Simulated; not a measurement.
Geometry optimisation: input, command and trajectory.

```yaml
crystal:
  lattice:
    - [5.785171, 0.138127, 0.321921]
    - [0.138127, 4.91705, -0.243585]
    - [0.321921, -0.243585, 5.508213]
  atoms:
    - { symbol: Ti, position: [0.5239106323, 0.1009289099, 0.5956669567] }
    - { symbol: Ti, position: [0.2212725887, 0.6268710822, 0.7758844403] }
    - { symbol: Ti, position: [0.7933059917, 0.1260461206, 0.090863089] }
    - { symbol: Ti, position: [0.2914085629, 0.1069615077, 0.1245463287] }
    - { symbol: Ti, position: [0.9887705192, 0.63290368, 0.3047638124] }
    - { symbol: Ti, position: [0.7193751599, 0.6077864693, 0.80956768] }
    - { symbol: Sn, position: [0.0219843516, 0.1318698828, 0.6007522511] }
    - { symbol: Sn, position: [0.4906968, 0.6019627072, 0.2996785179] }
  symmetry: { detect: false }
basis:
  ecutwfc: 420
kpoints:
  mp_grid: { grid: [2, 3, 3], shift: [0.5, 0.0, 0.0] }
hamiltonian:
  xc: pbe
scf:
  occupations: { method: gaussian, width: 0.1 }
  lower_state_search: "off"
output:
  forces: true
  stress: true
  eigenvalues: true
relax:
  adjacent_minimum: "off"
  f_tol: 0.04
  max_steps: 70
  cell: { stress_tol: 0.3 }
```

```bash
dft run input.yaml --threads 2 --pin off --max-ram 4096MiB --backend cpu --events-out ev --progress --plain --runs-dir out
```

Theory: DFT PBE, scalar-relativistic, plane waves, PAW.

Of 7 frames 7 are shown, positions in Å and forces in eV/Å; the SCF threshold varies from step to step. The program displaced the atoms a little before the first step, so the first frame differs from the input. Steps run on the plane waves of an earlier cell, with a Pulay correction in the pressure. The basis is chosen afresh for the last frame, the zero of the energies, and can be on the way; energy and pressure step there, also at an unchanged geometry.

```xyz
8
Lattice="5.7852 0.1381 0.3219 0.1381 4.9170 -0.2436 0.3219 -0.2436 5.5082" Properties=species:S:1:pos:R:3:forces:R:3 pbc="T T T" step=1 free_energy_over_end_meV_per_atom=125.87 pressure_GPa=-5.57
Ti    3.2375    0.4138    3.4231    0.1910    0.3680    0.3360
Ti    1.6183    2.9328    4.1966   -0.1790   -0.0270    0.8590
Ti    4.6317    0.7155    0.7288    0.2200   -0.2830    0.2990
Ti    1.7419    0.5424    0.7612    0.1380   -0.0350   -0.9060
Ti    5.9118    3.1782    1.8498   -0.3350   -0.3020   -0.3310
Ti    4.5054    2.9005    4.5413   -0.1770    0.2550   -0.3150
Sn    0.3302    0.5056    3.2790   -0.5050    0.0960    0.2500
Sn    3.0110    2.9614    1.6621    0.6460   -0.0720   -0.1930
8
Lattice="5.7311 0.1131 0.2666 0.1143 4.8120 -0.1337 0.2745 -0.1245 5.3277" Properties=species:S:1:pos:R:3:forces:R:3 pbc="T T T" step=2 free_energy_over_end_meV_per_atom=41.03 pressure_GPa=-0.58
Ti    3.1853    0.5046    3.3297   -0.3800    0.1230    0.0770
Ti    1.5332    2.9468    4.2047    0.0510   -0.1820    0.4290
Ti    4.6029    0.6593    0.7172   -0.1010   -0.1990    0.2700
Ti    1.7353    0.5394    0.6374   -0.0650    0.1700   -0.4390
Ti    5.8085    3.0884    1.7781    0.4180   -0.0840   -0.0920
Ti    4.3964    2.9448    4.3860    0.0930    0.1810   -0.2570
Sn    0.2499    0.5687    3.2025    0.2530   -0.2540   -0.0110
Sn    3.0162    2.9173    1.6346   -0.2690    0.2450    0.0220
8
Lattice="5.7777 -0.0106 0.0926 0.0108 4.7648 0.0083 0.1198 0.0285 5.2045" Properties=species:S:1:pos:R:3:forces:R:3 pbc="T T T" step=3 free_energy_over_end_meV_per_atom=7.49 pressure_GPa=1.24
Ti    3.0480    0.5566    3.2404   -0.1350   -0.0130   -0.3000
Ti    1.5292    2.9715    4.1679   -0.1350   -0.0440    0.1120
Ti    4.4344    0.5679    0.6220    0.1110   -0.1080    0.0360
Ti    1.5455    0.5530    0.5764    0.1350    0.0470   -0.1130
Ti    5.8039    2.9556    1.5964    0.1490    0.0310    0.2960
Ti    4.4178    2.9503    4.2130   -0.1100    0.0920   -0.0260
Sn    0.1258    0.5905    3.2037    0.1430   -0.0690   -0.1840
Sn    2.9503    2.9354    1.5403   -0.1590    0.0640    0.1810
8
Lattice="5.7910 -0.0108 0.1935 0.0067 4.7891 -0.0031 0.2149 0.0134 5.2426" Properties=species:S:1:pos:R:3:forces:R:3 pbc="T T T" step=4 free_energy_over_end_meV_per_atom=5.93 pressure_GPa=-0.35
Ti    3.1085    0.5637    3.2824   -0.0870   -0.0050   -0.2220
Ti    1.4889    2.9690    4.2918    0.1090   -0.0060   -0.2970
Ti    4.5307    0.5605    0.7211    0.2260   -0.0200   -0.0650
Ti    1.6754    0.5606    0.5296   -0.1090    0.0060    0.2960
Ti    5.8466    2.9545    1.7325    0.0900    0.0090    0.2210
Ti    4.4245    2.9592    4.2934   -0.2260    0.0170    0.0670
Sn    0.1968    0.5741    3.1765    0.0790   -0.0090    0.1850
Sn    2.9677    2.9558    1.6449   -0.0820    0.0070   -0.1860
8
Lattice="5.8011 -0.0186 0.1019 0.0045 4.7683 0.0012 0.1284 0.0216 5.2425" Properties=species:S:1:pos:R:3:forces:R:3 pbc="T T T" step=5 free_energy_over_end_meV_per_atom=0.31 pressure_GPa=-0.29
Ti    3.0367    0.5606    3.2035   -0.0420    0.0050   -0.0040
Ti    1.4581    2.9577    4.2353    0.0040    0.0210    0.0130
Ti    4.5349    0.5477    0.6432   -0.0790    0.0310    0.0480
Ti    1.6315    0.5596    0.5420   -0.0020   -0.0180   -0.0120
Ti    5.8546    2.9385    1.6758    0.0370   -0.0040    0.0070
Ti    4.3560    2.9519    4.2366    0.0800   -0.0320   -0.0510
Sn    0.1295    0.5740    3.2142    0.0260    0.0200   -0.0020
Sn    2.9603    2.9440    1.5634   -0.0240   -0.0230    0.0010
8
Lattice="5.7963 -0.0094 0.1282 0.0120 4.7549 -0.0090 0.1524 0.0111 5.2535" Properties=species:S:1:pos:R:3:forces:R:3 pbc="T T T" step=6 free_energy_over_end_meV_per_atom=-0.24 pressure_GPa=-0.08
Ti    3.0451    0.5587    3.2203    0.0040    0.0110   -0.0060
Ti    1.4774    2.9455    4.2488   -0.0030   -0.0070   -0.0100
Ti    4.5338    0.5537    0.6730    0.0040    0.0020    0.0090
Ti    1.6372    0.5576    0.5445    0.0020    0.0070    0.0100
Ti    5.8657    2.9351    1.7014   -0.0030   -0.0100    0.0050
Ti    4.3771    2.9402    4.2486   -0.0050   -0.0030   -0.0090
Sn    0.1480    0.5684    3.2217   -0.0240    0.0040    0.0070
Sn    2.9665    2.9348    1.5716    0.0240   -0.0040   -0.0070
8
Lattice="5.7963 -0.0094 0.1282 0.0120 4.7549 -0.0090 0.1524 0.0111 5.2535" Properties=species:S:1:pos:R:3:forces:R:3 pbc="T T T" step=7 free_energy_over_end_meV_per_atom=0.00 pressure_GPa=-0.06
Ti    3.0451    0.5587    3.2203    0.0040    0.0110   -0.0060
Ti    1.4774    2.9455    4.2488   -0.0030   -0.0070   -0.0100
Ti    4.5338    0.5537    0.6730    0.0040    0.0020    0.0090
Ti    1.6372    0.5576    0.5445    0.0020    0.0070    0.0100
Ti    5.8657    2.9351    1.7014   -0.0030   -0.0100    0.0050
Ti    4.3771    2.9402    4.2486   -0.0050   -0.0030   -0.0090
Sn    0.1480    0.5684    3.2217   -0.0240    0.0040    0.0080
Sn    2.9665    2.9348    1.5716    0.0240   -0.0040   -0.0070
```

It took 19 s on 2 threads of Intel(R) Xeon(R) 6975P-C (Granite Rapids), on a shared host, peak memory 0.5 GiB.

The k mesh is coarse.